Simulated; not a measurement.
# A point defect in SiS₂

Method: DFT PBE, scalar-relativistic, plane waves, PAW. (420 eV cutoff, 2×2×2 k-mesh, Gaussian smearing of 0.01 eV, collinear spin)

Host crystal, relaxed:

```xyz
6
Lattice="-3.1847 5.5438 2.7963 3.1847 -5.5438 2.7963 3.1847 5.5438 -2.7963" Properties=species:S:1:pos:R:3 pbc="T T T"
Si    0.0000    0.0000    4.1945
Si    0.0000    0.0000    1.3982
S     2.0290    4.3910    2.7963
S     1.1557    1.1528    0.0000
S     2.0290    6.6966    0.0000
S     1.1557   -1.1528    2.7963
```

Supercell of 48 atoms, rows in host cell vectors: 0 -2 -2; -1 -1 -2; 2 1 -1. Atoms relax at the host's cell, keeping the symmetry that the supercell leaves at the site. The cell is small, so energies carry finite-size errors of tenths of an eV. The host's Kohn–Sham gap is 3.09 eV. Atoms are taken from and returned to the elements' standard states.

Starting moments were lost in some runs.

The defect is a foreign atom on a Si site at (0.750, 0.750, 0.000) of the host cell.

```json
{"charge": "0", "E_f at the valence band top (eV)": "2.94", "moment (μB)": "0.00", "largest move (Å)": "0.17", "atoms near the site": "4 S at 2.14 Å, 2 Si at 2.97 Å"}
```

(1) Which element is it? Judge by the nearest distance in charge 0 and covalent radii.
A. Ru
B. Ni
C. Te
D. Mg
E. Sb

## Answers

(1) B. The nearest neighbour is S at 2.14 Å, and the summed covalent radii with S are 2.46 Å for Mg, 2.29 Å for Ni, 2.51 Å for Ru, 2.44 Å for Sb, 2.43 Å for Te, so Ni fits best. Bonds can miss such sums by a tenth of an ångström or more.

Time and hardware: 5 of the runs behind this needed 1.4 s to 9.6 min of wall time each (median 25 s), on 1 to 10 threads of Arm Neoverse V1 or Intel Xeon Platinum 8259CL (Skylake/Cascade Lake), where recorded. Among them: PBE single point, 35 s on 4 threads; PBE relaxation, 9.6 min on 4 threads. Each time covers all that its run computed. Some machines were shared with other jobs. The program was a development build.
